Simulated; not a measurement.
# LaPtSi (I4_1md): the equilibrium volume, part 2 of 2

Aim: the volume at which the pressure of LaPtSi (I4_1md) vanishes.

DFT PBE, scalar-relativistic, plane waves, PAW.

**3. Full relaxation**

File input.yaml:

```yaml
crystal:
  lattice:
    - [-2.14195504, 2.14195504, 7.3299094]
    - [2.14195504, -2.14195504, 7.3299094]
    - [2.14195504, 2.14195504, -7.3299094]
  atoms:
    - { symbol: La, position: [0.07996413, 0.07996413, 0.0] }
    - { symbol: La, position: [0.82996413, 0.32996413, 0.5] }
    - { symbol: Pt, position: [0.66740911, 0.66740911, 0.0] }
    - { symbol: Pt, position: [0.41740911, 0.91740911, 0.5] }
    - { symbol: Si, position: [0.49962576, 0.49962576, 0.0] }
    - { symbol: Si, position: [0.24962576, 0.74962576, 0.5] }
basis:
  ecutwfc: 420
kpoints:
  mp_grid: { grid: [10, 10, 10] }
hamiltonian:
  xc: pbe
scf:
  occupations: { method: gaussian, width: 0.05 }
output:
  forces: true
  stress: true
  eigenvalues: true
relax:
  adjacent_minimum: "off"
  f_tol: 0.005
  max_steps: 80
  cell: { stress_tol: 0.05 }
```

Run with:

```sh
dft run input.yaml --threads 8 --pin off --max-ram 14336MiB --backend cpu --events-out ev --progress --plain --runs-dir out
```

The log of the run:

```text
Warning: RAYON_NUM_THREADS=8 ignored (pool sized by the plan → 8); use --threads N
basis.fft_grid_basis auto: the FFT boxes are laid along the combinations [[1, 0, 1], [0, 1, 1], [0, 0, 1]] of the cell's own vectors, 4.284, 4.284 and 7.931 Å long. The dense box has 30×30×54 points. Along the cell's own vectors, as sized, it would have 54×54×54, 3.24 times as many. Of the 8 symmetry operations that the crystal satisfies within crystal.symmetry.tolerance (time reversal apart; of a slab, those that keep its plane) the dense box along the cell's own vectors carries 8, and the one as laid loses 6 of those. basis.fft_grid_basis: typed keeps the cell's own vectors: state it where this run's energies or levels are differenced outside the engine with another run's, or held beside a run that keeps those vectors.
Engine: dft, aarch64-unknown-linux-gnu
Pseudopotentials: kind: paw
Pseudopotential: La, paw, valence charge 11, recommended cutoff 420 eV (normal), La.paw
Pseudopotential: Pt, paw, valence charge 18, recommended cutoff 420 eV (normal), Pt.paw
Pseudopotential: Si, paw, valence charge 4, recommended cutoff 420 eV (normal), Si.paw
Functional definition: PBE
  parameter kappa = 0.804
  parameter beta = 0.06672455060314922
  exchange = pbe_x(kappa = kappa, mu = beta*pi^2/3)
  correlation = pbe_c(beta = beta)
Crystal: 6 atoms, lattice volume = 134.518 Å³
Basis set: ecut = 420 eV, 2601 PW (Γ), FFT grids on a1+a3, a2+a3, a3, exchange–correlation on 60×60×108 points (8 copies of the dense FFT grid, shifted against one another)
Bands: 40, of which v1, the nominal top of the filled ones, is band 33 counted from 1 (32 counted from 0)
Symmetry: 8 space group operations
Space group: I41md (ITA 109), of the structure as read, at distance tolerance 5.1e-5 Å
k-points: 102 of 1000 (time reversal used)
Non-local potential: La, projectors of the file, l = 0: 3, l = 1: 2, l = 2: 2, l = 3: 3
Non-local potential: Pt, projectors of the file, l = 0: 3, l = 1: 2, l = 2: 2, l = 3: 1
Non-local potential: Si, projectors of the file, l = 0: 2, l = 1: 2, l = 2: 2
PAW form: soft (Blöchl's): semilocal exchange-correlation on the pseudo side does not see the compensation charge
PAW one-centre angular grid: La, 590 points (default); XC on 64 Gauss nodes
PAW one-centre angular grid: Pt, 590 points (default); XC on 64 Gauss nodes
PAW one-centre angular grid: Si, 110 points (default); XC on 64 Gauss nodes
Initial density: superposition of atomic densities (neutral atoms: chi_scale 0, normalization atom), corrected by the library's trained network
Initial wavefunctions: pseudopotential atomic-orbital guess
Functional: x = pbe(κ = 0.804, μ = 0.2195149727645171), c = pbe(β = 0.06672455060314922)
SCF iter   1: F=—  HF=-38824.726458 eV  |F-HF|=—  |Δ(HF+E_count)|=         —  Δρ=3.55e-3  dr2=1.89e-2  ethr=1.77e-3  ⟨swp⟩=6.7  Hψ=16968  notcnv=0
preconditioner: auto → Kerker (q_TF=auto, 2.423 Å⁻¹)  [metal: Δε(μ)=0.009 eV  Ē_g=8.411 eV  σ=0.050 eV  W_gap=0.10  n_scr=32 (ndim 8)  ℏωp=21.7 eV  f_vac=0.000  D(μ)=4.37/eV (n_scr^D=32)]
SCF iter   2: F=—  HF=-38824.727781 eV  |F-HF|=—  |Δ(HF+E_count)|=   1.32e-3  Δρ=1.80e-3  dr2=4.93e-3  ethr=2.86e-5  ⟨swp⟩=2.4  Hψ=8591  notcnv=0  defer=58
SCF iter   3: F=—  HF=-38824.727629 eV  |F-HF|=—  |Δ(HF+E_count)|=   1.52e-4  Δρ=8.86e-4  dr2=1.62e-3  ethr=7.47e-6  ⟨swp⟩=2.3  Hψ=6481  notcnv=0  defer=58
SCF iter   4: F=—  HF=-38824.727454 eV  |F-HF|=—  |Δ(HF+E_count)|=   1.75e-4  Δρ=2.10e-4  dr2=9.80e-5  ethr=2.45e-6  ⟨swp⟩=2.1  Hψ=5410  notcnv=0  defer=58
SCF iter   5: F=—  HF=-38824.727450 eV  |F-HF|=—  |Δ(HF+E_count)|=   3.12e-6  Δρ=5.51e-5  dr2=5.26e-6  ethr=1.49e-7  ⟨swp⟩=2.3  Hψ=6622  notcnv=0  defer=70
SCF iter   6: F=—  HF=-38824.727451 eV  |F-HF|=—  |Δ(HF+E_count)|=   6.85e-7  Δρ=1.33e-5  dr2=2.23e-7  ethr=7.98e-9  ⟨swp⟩=2.1  Hψ=6382  notcnv=0  defer=71
SCF iter   7: F=-38824.727451 eV  HF=-38824.727451 eV  |F-HF|=5.82e-11  |Δ(HF+E_count)|=   6.68e-8  Δρ=2.72e-6  dr2=1.15e-8  ethr=1.52e-10  ⟨swp⟩=14.3  Hψ=20281  notcnv=0
SCF 1 converged in 7 iterations: F = -38824.727451 eV  dr2 = 1.15e-8
relax step   1: F+E_penalty+E_count = -38824.72745122 eV  Δ(F+E_penalty+E_count) = +0.000e0 eV  max|allowed force component| = 3.290e-2 eV/Å  Δτ_max = 0.0000 Å  P = -0.229 GPa  Ω = 134.518 Å³  (7 SCF iters, dr2 threshold 1.00e-7 eV, accepted)
Crystal: 6 atoms, lattice volume = 134.038 Å³
Basis set: ecut = 420 eV, 2585 PW (Γ), FFT grids on a1+a3, a2+a3, a3, exchange–correlation on 60×60×108 points (8 copies of the dense FFT grid, shifted against one another)
Initial density: handed on by an earlier stage of this run
Initial wavefunctions: those handed on with the density
iter 1 solved again at ethr=2.16e-6 eV; its pass at ethr=3.10e-3 eV (dr2=1.43e-3 eV) is discarded
SCF iter   1: F=—  HF=-38824.728301 eV  |F-HF|=—  |Δ(HF+E_count)|=         —  Δρ=8.62e-4  dr2=1.74e-3  ethr=2.16e-6  ⟨swp⟩=2.7  Hψ=23640  notcnv=0
preconditioner: auto → Kerker (q_TF=auto, 2.424 Å⁻¹)  [metal: Δε(μ)=0.004 eV  Ē_g=8.403 eV  σ=0.050 eV  W_gap=0.05  n_scr=32 (ndim 8)  ℏωp=21.8 eV  f_vac=0.000  D(μ)=4.29/eV (n_scr^D=32)]
SCF iter   2: F=—  HF=-38824.727979 eV  |F-HF|=—  |Δ(HF+E_count)|=   3.22e-4  Δρ=3.82e-4  dr2=2.48e-4  ethr=2.16e-6  ⟨swp⟩=2.0  Hψ=5567  notcnv=0
SCF iter   3: F=—  HF=-38824.727927 eV  |F-HF|=—  |Δ(HF+E_count)|=   5.14e-5  Δρ=1.88e-4  dr2=7.84e-5  ethr=3.75e-7  ⟨swp⟩=1.4  Hψ=4877  notcnv=0
SCF iter   4: F=—  HF=-38824.727900 eV  |F-HF|=—  |Δ(HF+E_count)|=   2.70e-5  Δρ=3.29e-5  dr2=1.86e-6  ethr=1.19e-7  ⟨swp⟩=2.0  Hψ=6575  notcnv=0
SCF iter   5: F=-38824.727900 eV  HF=-38824.727900 eV  |F-HF|=1.29e-9  |Δ(HF+E_count)|=   5.58e-8  Δρ=7.69e-6  dr2=7.85e-8  ethr=2.06e-10  ⟨swp⟩=8.6  Hψ=23980  notcnv=0
SCF 2 converged in 5 iterations: F = -38824.727900 eV  dr2 = 7.85e-8
relax step   2: F+E_penalty+E_count = -38824.72790025 eV  Δ(F+E_penalty+E_count) = -4.490e-4 eV  max|allowed force component| = 1.022e-2 eV/Å  Δτ_max = 0.0080 Å  P = +0.161 GPa  Ω = 134.038 Å³  energy of the carried Pulay correction = +8.148e-5 eV  (5 SCF iters, dr2 threshold 1.36e-7 eV, accepted)
Crystal: 6 atoms, lattice volume = 134.251 Å³
Basis set: ecut = 420 eV, 2593 PW (Γ), FFT grids on a1+a3, a2+a3, a3, exchange–correlation on 60×60×108 points (8 copies of the dense FFT grid, shifted against one another)
iter 1 solved again at ethr=3.01e-7 eV; its pass at ethr=3.10e-3 eV (dr2=1.99e-4 eV) is discarded
SCF iter   1: F=—  HF=-38824.728062 eV  |F-HF|=—  |Δ(HF+E_count)|=         —  Δρ=2.94e-4  dr2=2.40e-4  ethr=3.01e-7  ⟨swp⟩=2.3  Hψ=23436  notcnv=0
preconditioner: auto → Kerker (q_TF=auto, 2.424 Å⁻¹)  [metal: Δε(μ)=0.009 eV  Ē_g=8.407 eV  σ=0.050 eV  W_gap=0.10  n_scr=32 (ndim 8)  ℏωp=21.7 eV  f_vac=0.000  D(μ)=4.33/eV (n_scr^D=32)]
SCF iter   2: F=—  HF=-38824.728024 eV  |F-HF|=—  |Δ(HF+E_count)|=   3.81e-5  Δρ=1.07e-4  dr2=1.84e-5  ethr=3.01e-7  ⟨swp⟩=2.0  Hψ=5600  notcnv=0
SCF iter   3: F=—  HF=-38824.728016 eV  |F-HF|=—  |Δ(HF+E_count)|=   8.43e-6  Δρ=5.68e-5  dr2=6.87e-6  ethr=2.79e-8  ⟨swp⟩=2.3  Hψ=7341  notcnv=0
SCF iter   4: F=—  HF=-38824.728014 eV  |F-HF|=—  |Δ(HF+E_count)|=   2.06e-6  Δρ=8.73e-6  dr2=1.54e-7  ethr=1.04e-8  ⟨swp⟩=2.0  Hψ=5827  notcnv=0
SCF iter   5: F=-38824.728014 eV  HF=-38824.728014 eV  |F-HF|=1.01e-8  |Δ(HF+E_count)|=   1.71e-8  Δρ=3.48e-6  dr2=1.85e-8  ethr=1.27e-10  ⟨swp⟩=8.0  Hψ=19726  notcnv=0
SCF 3 converged in 5 iterations: F = -38824.728014 eV  dr2 = 1.85e-8
relax step   3: F+E_penalty+E_count = -38824.72801369 eV  Δ(F+E_penalty+E_count) = -1.134e-4 eV  max|allowed force component| = 1.583e-3 eV/Å  Δτ_max = 0.0016 Å  P = -0.006 GPa  Ω = 134.251 Å³  energy of the carried Pulay correction = +4.531e-5 eV  (5 SCF iters, dr2 threshold 8.37e-8 eV, accepted)
Initial wavefunctions: pseudopotential atomic-orbital guess (no wavefunctions were taken with the density)
iter 1 solved again at ethr=9.70e-7 eV; its pass at ethr=3.10e-3 eV (dr2=6.40e-4 eV) is discarded
SCF iter   1: F=—  HF=-38824.727969 eV  |F-HF|=—  |Δ(HF+E_count)|=         —  Δρ=5.27e-6  dr2=3.00e-8  ethr=9.70e-7  ⟨swp⟩=3.1  Hψ=28463  notcnv=0
eigensolver tolerance schedule: the retry pair's looser diagonalisation over-reported the residual by 21320.29 of it (diagonalisation noise at an unbounded share of the residual, at the tolerance the schedule requests for it); recorded, not acted on — ethr = c·dr2/N_el stays at c = 1.0e-1
preconditioner: auto → Kerker (q_TF=auto, 2.424 Å⁻¹)  [metal: Δε(μ)=0.010 eV  Ē_g=8.405 eV  σ=0.050 eV  W_gap=0.11  n_scr=32 (ndim 8)  ℏωp=21.7 eV  f_vac=0.000  D(μ)=4.33/eV (n_scr^D=32)]
SCF iter   2: F=—  HF=-38824.727970 eV  |F-HF|=—  |Δ(HF+E_count)|=   1.49e-6  Δρ=2.51e-6  dr2=7.42e-9  ethr=4.55e-11  ⟨swp⟩=4.0  Hψ=11453  notcnv=0
SCF iter   3: F=—  HF=-38824.727970 eV  |F-HF|=—  |Δ(HF+E_count)|=  5.09e-11  Δρ=1.39e-6  dr2=2.72e-9  ethr=1.12e-11  ⟨swp⟩=1.1  Hψ=4087  notcnv=0
SCF iter   4: F=—  HF=-38824.727970 eV  |F-HF|=—  |Δ(HF+E_count)|=  1.67e-10  Δρ=3.26e-7  dr2=2.74e-10  ethr=4.12e-12  ⟨swp⟩=2.4  Hψ=7403  notcnv=0
SCF iter   5: F=-38824.727970 eV  HF=-38824.727970 eV  |F-HF|=0.00e0  |Δ(HF+E_count)|=  3.64e-11  Δρ=6.72e-8  dr2=1.09e-11  ethr=1.00e-12  ⟨swp⟩=11.3  Hψ=19536  notcnv=0
SCF 4 converged in 5 iterations: F = -38824.727970 eV  dr2 = 1.09e-11
relax step   4: F+E_penalty+E_count = -38824.72797006 eV  Δ(F+E_penalty+E_count) = +4.363e-5 eV  max|allowed force component| = 1.582e-3 eV/Å  Δτ_max = 0.0000 Å  P = -0.006 GPa  Ω = 134.251 Å³  stress off target by 9.04e-3 GPa  SCF on the basis re-selected at this cell (its energy is not comparable with the rows above)  (5 SCF iters)
basis re-selected at this cell: Δ(F+E_penalty+E_count) = +4.363e-5 eV, ΔP = +0.000 GPa vs the last step (what re-selecting the basis moved, of the pressure what is left beyond the Pulay correction that the steps carried, after the strain that the cell walked since its last selection, with what the two solves' SCF thresholds leave and, on support functions, any second-order correction that the steps lacked; it is no measure of the basis error at this ecutwfc). This SCF's stress stands 9.04e-3 GPa from its target on what of the cell is left free (relax.cell.stress_tol is 5.00e-2 GPa) and its largest allowed force component is 1.58e-3 eV/Å (relax.f_tol is 5.00e-3 eV/Å): within both
SCF converged after 5 iterations
Free energy (F): -38824.727970 eV
Harris-Foulkes:  -38824.727970 eV  (|F-HF|=0.00e0)
Internal energy: -38824.722560 eV  (E = F + TS)
E sigma→0 (E₀):  -38824.725265 eV
Entropy (-TS):   -0.005410 eV (-0.902 meV/atom)
Fermi energy:    13.291000 eV
--- Per-component energies (eV) ---
  E_band       = -598.582257
  E_kinetic    = 1743.250523
  E_local      = -5659.634345  (includes V_loc(G=0)·N_el)
  E_nonlocal   = 639.069139
  E_hartree    = 2194.342215
  E_xc         = -915.728796
  E_vxc        = -998.298831  (∫ρ·V_xc dr)
  E_paw        = -30766.924537  (= ΣΔE_a)
  E_vpaw       = -711.653547  (= ΣTr[D̂ρ^β])
  E_aug_tail   = 0.000409  (compensation charges beyond the density's cutoff)
  E_ewald      = -6059.097167
  E_smearing   = -0.005410  (= −TS)
  E_closure    = 0.000000  (closes the sum)
  Σ components = -38824.727970   (vs F -38824.727970, Δ=0.00e0)
--- Forces (eV/Å), atoms counted from 1 ---
  atom   1  La    -0.00000000    -0.00000000     0.00045251
  atom   2  La     0.00000000     0.00000000     0.00045251
  atom   3  Pt     0.00000000    -0.00000000     0.00112940
  atom   4  Pt     0.00000000     0.00000000     0.00112940
  atom   5  Si    -0.00000000     0.00000000    -0.00158218
  atom   6  Si    -0.00000000    -0.00000000    -0.00158218
  max |Σ_I F_I| component: 5.18e-7 eV/Å
--- Stress (GPa, compression-positive) ---
       -0.003957      -0.000000      -0.000000
       -0.000000      -0.003957      -0.000000
       -0.000000      -0.000000      -0.009037
  P = ⅓ Tr σ = -0.0057 GPa (-0.057 kbar)
--- Band table (eV; the first three rows and the last of 102) ---
  k-point 0: bands = ["-85.2474", "-85.2474", "-39.5257", "-39.5239", "-39.5225", "-39.5225", "-39.3665", "-39.3665", "-19.1568", "-19.1222", "-3.2317", "-2.8204", "-2.8204", "-2.7747", "-2.7747", "-2.7583", "3.8898", "5.5142", "8.1205", "8.3588", "8.9577", "8.9577", "9.4194", "9.5413", "9.8211", "9.8636", "9.8636", "10.0784", "10.4372", "12.8501", "12.8501", "13.5083", "13.6267", "13.6267", "13.8848", "14.0056", "15.3279", "15.3279", "15.4107", "15.4781"]
  k-point 1: bands = ["-85.2474", "-85.2474", "-39.5256", "-39.5239", "-39.5226", "-39.5226", "-39.3666", "-39.3666", "-19.1527", "-19.1204", "-3.2076", "-2.8603", "-2.8458", "-2.8176", "-2.8016", "-2.7509", "4.0838", "5.5229", "8.1945", "8.4221", "8.8455", "9.0378", "9.4627", "9.4763", "9.7217", "9.9068", "10.0292", "10.1103", "10.4002", "12.3017", "12.6644", "13.2119", "13.2985", "13.9353", "14.2542", "14.2612", "15.1983", "15.3115", "15.3997", "15.4486"]
  k-point 2: bands = ["-85.2474", "-85.2474", "-39.5255", "-39.5240", "-39.5229", "-39.5229", "-39.3668", "-39.3668", "-19.1422", "-19.1159", "-3.1473", "-2.9506", "-2.9076", "-2.9012", "-2.8649", "-2.7543", "4.5346", "5.5444", "8.2556", "8.5863", "8.6914", "9.2916", "9.4072", "9.4733", "9.7784", "9.9167", "10.0727", "10.1034", "10.6059", "11.7848", "11.9045", "12.6224", "13.2592", "13.8597", "14.4795", "14.8159", "15.0548", "15.2290", "15.2960", "15.3977"]
  k-point 101: bands = ["-85.2474", "-85.2474", "-39.5248", "-39.5248", "-39.5226", "-39.5226", "-39.3665", "-39.3665", "-19.1395", "-19.1395", "-3.0069", "-3.0069", "-2.8361", "-2.8361", "-2.7585", "-2.7585", "4.6103", "4.6103", "8.2492", "8.2492", "8.8654", "8.8654", "9.5666", "9.5666", "9.9453", "9.9453", "9.9901", "9.9901", "11.6326", "11.6326", "12.8514", "12.8514", "13.6278", "13.6278", "14.0458", "14.0458", "15.3394", "15.3394", "15.4836", "15.4836"]
--- Relaxed structure (3 steps of the walk, 3 accepted, 1 SCFs on fresh bases) ---
  F+E_penalty+E_count = -38824.72797006 eV   max|allowed force component| = 1.582e-3 eV/Å   (the final SCF, on the basis selected at the relaxed cell)
  cell:  # Å, volume = 134.2509 Å³
    - [-2.1407896029634013, 2.1407896029634013, 7.323338739261112]
    - [2.1407896029634013, -2.1407896029634013, 7.323338739261112]
    - [2.1407896029634013, 2.1407896029634013, -7.323338739261112]
  atoms:
    - { symbol: La, position: [0.07952768260394268, 0.07952768260394268, -3.499415515739488e-19] }
    - { symbol: La, position: [0.8295276826039426, 0.3295276826039427, 0.49999999999999994] }
    - { symbol: Pt, position: [0.6676578150960992, 0.6676578150960992, -3.3635355631183714e-19] }
    - { symbol: Pt, position: [0.4176578150960992, 0.9176578150960992, 0.49999999999999994] }
    - { symbol: Si, position: [0.499813502299958, 0.499813502299958, -2.507596219979572e-19] }
    - { symbol: Si, position: [0.2498135022999581, 0.749813502299958, 0.49999999999999994] }
```

Run time: 28 s. Hardware: 8 threads of Arm Neoverse V2, shared host; peak memory 0.85 GiB.

The steps of the relaxation:

```tsv
step	energy from step 1 (meV/atom)	largest force component (eV/Å)	pressure (GPa)	volume (Å³/atom)
1	0.0	0.033	-0.23	22.420
2	-0.1	0.010	0.16	22.340
3	-0.1	0.002	-0.01	22.375
4	-0.1	0.002	-0.01	22.375
```

Step 1 is the start. Step 4 repeats the geometry before it on a plane-wave basis chosen anew for the final cell, which leaves the energy as it was. The run keeps the 8 symmetry operations that it found, so it can't reach a distortion that breaks them.

This gives: volume 22.375 Å³/atom, pressure -0.01 GPa, metallic.

**4. Results**

What follows sums up all 2 parts.

```
         quantity                                                                       value
           volume                                                              22.375 Å³/atom
         pressure                                                                   -0.01 GPa
conventional cell  a = 4.282 Å, b = 4.282 Å, c = 14.647 Å, α = 90.00°, β = 90.00°, γ = 90.00°
  gap on the mesh                                                                none (metal)
```

The volume stayed near 22.38 Å³/atom, where the pressure is zero within 0.01 GPa. Spin–orbit coupling is left out, though the cell holds Pt; in elements this heavy it can shift levels and gaps by tenths of an eV.
